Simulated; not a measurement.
What does this script print? It uses an electronic-structure code, Python API.

`walk_mgse.py`
```python
import dft as az
import numpy as np


def main() -> None:
    vectors = np.array([
        [0.0, 2.7255, 2.7255],
        [2.7255, 0.0, 2.7255],
        [2.7255, 2.7255, 0.0],
    ])
    structure = (
        az.Lattice.of(vectors)
        .atom("Mg", (0.0, 0.0, 0.0))
        .atom("Se", (0.5, 0.5, 0.5))
    )

    start = np.array(structure.resolved().sites[1].position)
    previous, rows = None, []
    for step in range(5):
        target = start + step * 0.005 * np.eye(3)[2]
        model = (
            structure.move(1, to=target).calculation()
            .functional("pbe")
            .pseudopotentials("paw")
            .kpoints(spacing=0.45)
            .occupations("fixed")
            .forces()
        )
        session = model.session()
        if previous is not None:
            session.seed_next_step(previous)
        previous = session.plan(retain="density").execute()
        data = previous.report
        shift = float(np.linalg.norm((target - start) @ np.array(data["lattice"]["cell_ang"])))
        rows.append((step, shift, data["lagrangian_ev"], float(np.linalg.norm(data["forces_ev_ang"][1])), data["n_iterations"], data["n_symmetry_ops"]))
    rows = [(row[0], row[1], 1000 * (row[2] - rows[0][2]), *row[3:]) for row in rows]
    print("          step         moved A          dE meV  force on it eV/A      iterations  symmetry operations")
    for row in rows:
        print(f"{str(row[0]):>14s}  {row[1]:14.4f}  {row[2]:14.3f}  {row[3]:16.4f}  {row[4]:14d}  {row[5]:19d}")


if __name__ == "__main__":
    main()
```

```console
$ python walk_mgse.py
DeckWarning: basis.ecutwfc = 420 eV, auto-derived from the records' recommended cutoffs: set by Mg (normal level)
          step         moved A          dE meV  force on it eV/A      iterations  symmetry operations
             0          0.0000           0.000            0.0000               7                   48
             1          0.0193           0.455            0.0473               5                    4
             2          0.0385           1.823            0.0948               5                    4
             3          0.0578           4.108            0.1425               5                    4
             4          0.0771           7.317            0.1908               5                    4
```
(Warnings from the package without file and line.)

Caveats:
- Of the deposited cell: the entry's cell lengths or inner coordinates differ somewhat from later room-temperature determinations.
- The structure is a deposited one; some such entries were measured under pressure or heat, so a shift against it needn't be the functional's error alone.
- The first step keeps the crystal's symmetry; the moved atom lowers it.
- It ran for 7 s on 1 thread of Arm Neoverse V1 (shared host), peak memory 0.36 GiB.

(Lines on the test bed's own set-up are left out of the output.)
